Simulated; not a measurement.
## Mechanical response of ZrC (Fm-3m)

```
Zr C
1.0
     0.00000    2.35591    2.35591
     2.35591    0.00000    2.35591
     2.35591    2.35591    0.00000
Zr C
1 1
Direct
  0.50000 0.50000 0.50000
  0.00000 0.00000 0.00000
```

Conventional cell: a = 4.712 Å, b = 4.712 Å, c = 4.712 Å, α = 90.00°, β = 90.00°, γ = 90.00°. Around Zr (atom 1) lie 6 C at 2.36 Å. Around C (atom 2) lie 6 Zr at 2.36 Å.

Level of theory, where no other is named: r²SCAN, all-electron LAPW, scalar-relativistic. k mesh 16×16×16, strains of ±0.005, Fermi-Dirac smearing of 0.100 eV, basis error target 1 meV/atom. The cell was relaxed by PAW under this functional.

The cell is cubic and carries a residual pressure of -0.01 GPa at this level. Each strain component that symmetry leaves independent is applied at ±0.005, the ions relax wherever a strain frees them, and the stress (tension positive, GPa) is read. Shears are engineering strains, γ = 2ε.

```
strain    size      σxx      σyy      σzz      σyz     σxz     σxy
    xx  -0.005  -2.4130  -0.5469  -0.5469   0.0000  0.0000  0.0000
    xx  +0.005   2.2959   0.5456   0.5456   0.0000  0.0000  0.0000
    yz  -0.005   0.0058   0.0029   0.0029  -0.8276  0.0000  0.0000
    yz  +0.005   0.0058   0.0029   0.0029   0.8276  0.0000  0.0000
```

A central difference gives one constant, for example C11 ≈ (2.2959 − (-2.4130))/(0.01) = 470.9 GPa; the program then imposes the crystal's symmetry on the whole matrix.

Task: What are the independent elastic constants?

Result: C11 = 470.9, C12 = 109.2, C44 = 165.5 GPa.

Task: Do they meet the Born conditions?

Result: C11 − C12 = 361.6, C11 + 2C12 = 689.4 and C44 = 165.5 GPa must all be positive, so the crystal is elastically stable; that says nothing yet of its phonons.

Task: What moduli does a random aggregate of grains have?

Result: B = (C11 + 2C12)/3 = 229.8 GPa. G_V = (C11 − C12 + 3C44)/5 = 171.6 and G_R = 5(C11 − C12)C44/(4C44 + 3(C11 − C12)) = 171.3, so G_H = 171.5 GPa. Then E = 9BG/(3B + G) = 412.0 GPa, ν = (3B − 2G)/(6B + 2G) = 0.201 and B/G = 1.34, on the brittle side of Pugh's 1.75 (a rule of thumb).

Task: With the density of 6.555 g/cm³, how fast does sound travel, and what Debye temperature follows?

Result: 

```csv
direction,slow (m/s),middle (m/s),fast (m/s)
[100],5025,5025,8476
[110],5025,5252,8337
[111],5178,5178,8290
```

The mean of v⁻³ over directions and branches gives v_m = 5646 m/s and θ_D = (ħ/k_B) v_m (6π²n)^(1/3) = 714 K, n being atoms per volume. Young's modulus spans 400 to 430 GPa over directions, and the universal anisotropy index is 0.01.

Task: How far do the constants move if PAW replaces LAPW in the same cell?

Result: 

| constant | LAPW (GPa) | PAW (GPa) | difference |
| --- | --- | --- | --- |
| C11 | 470.9 | 470.7 | -0.2 |
| C12 | 109.2 | 109.3 | 0.1 |
| C44 | 165.5 | 165.4 | -0.1 |

Task: How far do the constants move if all-electron PAW (datasets made for the crystal) replaces LAPW in the same cell?

Result: 

```json
{"constant": "C11", "LAPW (GPa)": "470.9", "all-electron PAW (datasets made for the crystal) (GPa)": "470.5", "difference": "-0.4"}
{"constant": "C12", "LAPW (GPa)": "109.2", "all-electron PAW (datasets made for the crystal) (GPa)": "109.4", "difference": "0.2"}
{"constant": "C44", "LAPW (GPa)": "165.5", "all-electron PAW (datasets made for the crystal) (GPa)": "165.4", "difference": "-0.1"}
```

Task: What happens at 10 GPa (cell relaxed there)?

Result: The volume falls to 0.9603 of its value, and C11 = 556.6, C12 = 125.2, C44 = 171.3 GPa (slopes of the stress), in this structure whether or not another phase takes over.

Caveats: responses of metals move with mesh and smearing; the frozen-core PAW files of the compared runs were fitted under PBE, their cores solved anew for this functional.

Cost: 4 timed runs behind this (r2SCAN elastic-constant; inputs of 2 atoms) took 80 s to 5.4 min of wall time each, on one thread of Arm Neoverse V2. Launch command: `dft run input.yaml --threads 1 --pin off --max-ram 2560MiB --backend cpu --events-out ev --progress --plain --runs-dir out`. The hosts were shared with other jobs. The program was a development build.
